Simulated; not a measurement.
MoPt: the effect of functional

MoPt:

```
Pt Mo
1.0
     2.87681    0.00000    0.00000
    -1.43841    2.49139    0.00000
     0.00000    0.00000    4.61588
Pt Mo
1 1
Direct
  0.33333 0.66667 0.50000
  0.66667 0.33333 0.00000
```

The cell comes from a database or a generator and needn't be the stable form of this composition.

The cell isn't the ideal one: volume scaled by 1.06.

Alike in all runs:

```yaml
Program: an electronic-structure code
Task: single point
Potentials_or_basis: built-in PAW
k_mesh: 11 × 11 × 6
Occupations: fermi-dirac, width 0.05 eV
Spin: no spin polarisation
```

```tsv
functional	cutoff	pressure (GPa)
LDA	420 eV (not typed: the program's choice for these potentials)	-27.4
PBEsol	420 eV (not typed: the program's choice for these potentials)	?
r2SCAN	500 eV (not typed: the program's choice for these potentials)	-19.3
```

What does the run with functional PBEsol give?

Pressure -23.0 GPa.

Caveats: the PAW data sets come from PBE, with cores solved anew for the run's functional, which leaves a small shift of forces and pressure.

Wall time of the runs with 2 atoms in the input: PBEsol single point, 1.6 s; LDA single point, 1.9 s; r2SCAN single point, 7.1 s. They ran on 2 threads of Intel Xeon at 2.7 GHz. Each time covers all that its run computed. The hosts were shared, and the program was a development build.
